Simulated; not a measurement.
Space group Fm-3m (No. 225). a = 6.881 Å, b = 6.881 Å, c = 6.881 Å, α = 90.00°, β = 90.00°, γ = 90.00°
```json
{"atom": "Sb", "site": "8c", "symmetry": "-43m", "x": "0.2500", "y": "0.7500", "z": "0.7500"}
{"atom": "Au", "site": "4a", "symmetry": "m-3m", "x": "0.0000", "y": "0.0000", "z": "0.0000"}
```

Equation of state of this Sb₂Au structure (not necessarily the ground state), with shape and atoms relaxed at each volume where symmetry leaves them free. It has no gap at any of these volumes. Computed with an electronic-structure code, DFT PBE, scalar-relativistic, plane waves, PAW.

Settings: cutoff 420 eV, Γ-centred mesh 10×10×10 on the computed 3-atom cell, Gaussian smearing of 0.10 eV; no spin polarisation.

| V (Å³/atom) | E − E(largest V) (meV/atom) | P (GPa) |
| --- | --- | --- |
| 23.895 | 62.49 | 12.58 |
| 24.710 | 9.15 | 8.54 |
| 25.524 | -25.39 | 5.17 |
| 26.339 | -44.23 | 2.35 |
| 27.153 | -49.98 | 0.00 |
| 27.968 | -44.83 | -1.96 |
| 28.783 | -30.60 | -3.60 |
| 29.869 | 0.00 | -5.36 |

Task: Fit a third-order Birch–Murnaghan equation to E(V).

Result: V0 = 27.15 Å³/atom, B0 = 71 GPa, B0' = 5.0.

Spin-orbit coupling is left out, which matters for the bands of heavy elements.

Wall time of the runs with 3 atoms in the input, where recorded: PBE single point (7 runs), 5.6 to 9.7 s each; PBE cell relaxation, 28 s. They ran on one thread of Arm Neoverse V1. Each time covers all that its run computed. The hosts were shared, and the program was a development build.
